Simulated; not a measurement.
**AlH3 with oxygen replacing H: do the settings matter for the field gradients?**

Cell: a supercell of AlH3 (space group Pnnm) built from a Materials Project structure (computed, not necessarily an observed phase), with all atoms left at the host's positions.

```
Al O H
1.0
     0.00000    7.34038    5.74767
     5.37912    0.00000    5.74767
     5.37912    7.34038    0.00000
Al O H
12 1 35
Direct
  0.10106 0.89894 0.81328
  0.60106 0.39894 0.31328
  0.89894 0.10106 0.18672
  0.39894 0.60106 0.68672
  0.43672 0.06328 0.14894
  0.93672 0.56328 0.64894
  0.00000 0.50000 0.00000
  0.50000 0.00000 0.50000
  0.06328 0.43672 0.35106
  0.56328 0.93672 0.85106
  0.25000 0.75000 0.25000
  0.75000 0.25000 0.75000
  0.04258 0.25577 0.04145
  0.54258 0.75577 0.54145
  0.76986 0.23014 0.36805
  0.26986 0.73014 0.86805
  0.48762 0.01238 0.31328
  0.98762 0.51238 0.81328
  0.25577 0.04258 0.66020
  0.75577 0.54258 0.16020
  0.06328 0.93672 0.23762
  0.56328 0.43672 0.73762
  0.38195 0.11805 0.98014
  0.88195 0.61805 0.48014
  0.29145 0.91020 0.29258
  0.79145 0.41020 0.79258
  0.11805 0.38195 0.51986
  0.61805 0.88195 0.01986
  0.01238 0.48762 0.18672
  0.51238 0.98762 0.68672
  0.00000 0.00000 0.00000
  0.50000 0.50000 0.50000
  0.23014 0.76986 0.63195
  0.73014 0.26986 0.13195
  0.93672 0.06328 0.76238
  0.43672 0.56328 0.26238
  0.91020 0.29145 0.50577
  0.41020 0.79145 0.00577
  0.58980 0.20855 0.99423
  0.08980 0.70855 0.49423
  0.45742 0.24423 0.45855
  0.95742 0.74423 0.95855
  0.20855 0.58980 0.20742
  0.70855 0.08980 0.70742
  0.24423 0.45742 0.83980
  0.74423 0.95742 0.33980
  0.25000 0.25000 0.25000
  0.75000 0.75000 0.75000
```

Atoms are numbered from 1 in the order listed; like atoms form one site, named after its first atom.

Reference run. Computed with an electronic-structure code: DFT, PBE, plane waves and PAW, scalar-relativistic, 420 eV cutoff, Γ-centred 3×3×3 k-points, Fermi–Dirac smearing 0.01 eV, cell charge -1.

(1) The input is changed as follows: `scf.convergence.dr2_threshold`: not typed → 1e-11. What happens to V_zz (10²¹ V/m²) and η?

Results:

(1) 

| site | atom | V_zz reference | η reference | V_zz changed | η changed |
| --- | --- | --- | --- | --- | --- |
| Al1 | 1 | -1.14 | 0.27 | -1.14 | 0.27 |
| Al2 | 2 | -0.74 | 0.75 | -0.74 | 0.75 |
| Al3 | 3 | -3.10 | 0.31 | -3.10 | 0.31 |
| Al5 | 5 | 0.74 | 0.98 | 0.74 | 0.98 |
| Al6 | 6 | -0.98 | 0.77 | -0.98 | 0.77 |
| Al7 | 7 | -4.21 | 0.36 | -4.21 | 0.36 |
| Al8 | 8 | 1.16 | 0.18 | 1.16 | 0.18 |
| Al9 | 9 | -0.88 | 0.90 | -0.88 | 0.90 |
| Al10 | 10 | -0.97 | 0.52 | -0.97 | 0.52 |
| O | 13 | 3.80 | 0.32 | 3.80 | 0.32 |
| H30 | 30 | 1.50 | 0.01 | 1.50 | 0.01 |
| H45 | 45 | 1.20 | 0.18 | 1.20 | 0.18 |

All printed values agree. The table leaves out 36 of the 48 sites, with |V_zz| up to 1.76; their tensors move by 0.01 at most along any direction. SCF iterations: 7 and 9.

On the reference run: The defect repeats with the cell of 48 atoms, so it feels its images: sites between two images don't show the values beside a lone defect, and zeros or small values of η there can come from the images' arrangement. Al and H carry a gradient in the pure host already, so the values there aren't the defect's effect alone. A uniform background compensates the cell's charge. The neighbours have not yet relaxed around the defect (largest force 0.88 eV/Å), so a real crystal will differ.

Time and hardware: of two timed runs behind this (inputs of 48 atoms), the shorter took 3 min of wall time and the longer 3.1 min, on one thread of Intel Xeon at 2.5 GHz (Skylake/Cascade Lake). Launch command: `dft run input.yaml --threads 1 --pin off --max-ram 3072MiB --backend cpu --events-out ev --progress --plain --runs-dir out`. The machines were shared with other jobs. The program was a development build.
